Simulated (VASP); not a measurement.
Crystal: EuMg2Bi2.

```
Bi Eu Mg
1.0
     4.77160    0.00000    0.00000
    -2.38580    4.13233    0.00000
     0.00000    0.00000    7.83650
Bi Eu Mg
2 1 2
Direct
  0.33333 0.66667 0.75008
  0.66667 0.33333 0.24992
  0.00000 0.00000 0.00000
  0.33333 0.66667 0.37240
  0.66667 0.33333 0.62760
```

Base run:

```yaml
Program: VASP 6.6.1
Functional: r2SCAN
Potentials_or_basis: VASP PAW PBE potentials, release 64 (Bi_d, Eu, Mg)
Cutoff: 520 eV
k_mesh: 5 × 5 × 3
Occupations: tetrahedron
Spin: collinear spin, ferromagnetic start
Starting_moments: "[0.0, 0.0, 7.0, 0.0, 0.0] μB"
Hubbard_terms: Eu f U = 3 eV
```

Its results: band gap on the k mesh 0.65 eV, indirect (least direct gap 0.70 eV); pressure 0.7 GPa; net moment 7.00 μB per cell; site moments Bi -0.03; Eu +6.65; Mg -0.01 μB; largest force 0.032 eV/Å.

Q: The run is repeated on the same cell with these changes: hubbard terms from Eu f U = 3 eV to Eu f U = 4 eV. What comes out?

A: Band gap on the k mesh 0.75 eV, indirect (least direct gap 0.80 eV); pressure 0.7 GPa; net moment 7.00 μB per cell; site moments Bi -0.03; Eu +6.66; Mg -0.01 μB; largest force 0.042 eV/Å.

Caveats: the PAW data sets were made with another functional, which shifts forces and pressure a little; spin-orbit coupling is left out, which as a rule narrows the gap of such compounds by several tenths of an eV; an odd mesh through Γ misses points on the zone boundary, where band edges often lie.

Run times: two timed runs behind this (inputs of 5 atoms) took 6.5 min of wall time each, on one MPI rank of AMD EPYC 9R45 (Zen 5). Launch command: `mpirun -np 1 vasp_std > vasp.out`. The hosts were shared with other jobs.
